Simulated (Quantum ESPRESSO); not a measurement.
The system is SrFeO3.

```xyz
5
Lattice="3.8288 0.0000 0.0000 0.0000 3.8288 0.0000 0.0000 0.0000 3.8288" Properties=species:S:1:pos:R:3 pbc="T T T"
Sr    0.0000    0.0000    0.0000
Fe    1.9144    1.9144    1.9144
O     1.9144    1.9144    0.0000
O     1.9144    0.0000    1.9144
O     0.0000    1.9144    1.9144
```

The cell is a database's computed one.

Base run:

```yaml
Program: Quantum ESPRESSO 7.5
Functional: PBEsol
Potentials_or_basis: GBRV 1.5 PBEsol
Cutoff: 762 eV
Density_cutoff: 6095 eV
k_mesh: 7 × 7 × 7
Occupations: fermi-dirac, width 0.05 eV
Spin: collinear spin, ferromagnetic start
Starting_moments: "[0.0, 3.0, 0.0, 0.0, 0.0] μB"
```

Its results: band gap on the k mesh none (metal or under the smearing width); pressure -4.5 GPa; net moment 3.60 μB per cell; site moments Sr +0.01; Fe +2.77; O +0.16 μB.

Q: The run is repeated on the same cell with these changes: functional from PBEsol to LDA; potentials or basis from GBRV 1.5 PBEsol to GBRV 1.5 LDA. What comes out?

A: Band gap on the k mesh none (metal or under the smearing width); pressure -12.2 GPa; net moment 3.26 μB per cell; site moments Sr +0.01; Fe +2.50; O +0.15 μB.

Caveats: a cell with one magnetic atom can't hold antiferromagnetic order, which such compounds often take; semilocal functionals often make such compounds metallic where correlation or magnetic order opens a gap, which also shifts bond lengths.

Wall-clock times with 5 atoms in the input: PBEsol single point, 57 s on 2 MPI ranks of Arm Neoverse V2; LDA band structure, 77 s on 2 MPI ranks of Intel Xeon 6975P-C (Granite Rapids). The times give a sense of scale, and aren't a controlled comparison. The hosts were shared with other jobs, which can slow a run.
